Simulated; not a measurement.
## Te2Pd: the effect of strain

The system is Te2Pd.

```
Te Pd
1.0
     3.86688    0.00000    0.00000
    -1.93344    3.48835    0.00000
     0.00000    0.00000    5.11800
Te Pd
2 1
Cartesian
  0.0000 2.3256 1.2795
  1.9334 1.1628 3.8385
  0.0000 0.0000 0.0000
```

The cell isn't the ideal one: strained by -4 %.

Alike in all runs:

```yaml
Program: an electronic-structure code
Task: single point
Functional: PBE
Potentials_or_basis: built-in PAW
Cutoff: "420 eV (not typed: the program's choice for these potentials)"
k_mesh: 8 × 8 × 5
Occupations: fermi-dirac, width 0.05 eV
Spin: no spin polarisation
```

```tsv
strain	pressure (GPa)	largest force (eV/Å)
-0.04	13.2	1.51
-0.02	10.2	1.23
-0.01	?	?
```

Problem. What does the run with strain -0.01 give?

Solution. Pressure 8.8 GPa; largest force 1.11 eV/Å.

Caveats: forces of over 1 eV/Å show positions far from the minimum, so gaps and moduli don't describe the material at rest.

Timing: 3 timed runs behind this (PBE single point; inputs of 3 atoms) took 3.6 to 5 s of wall time each, on 2 threads of Arm Neoverse V2. The hosts were shared, and the program was a development build.
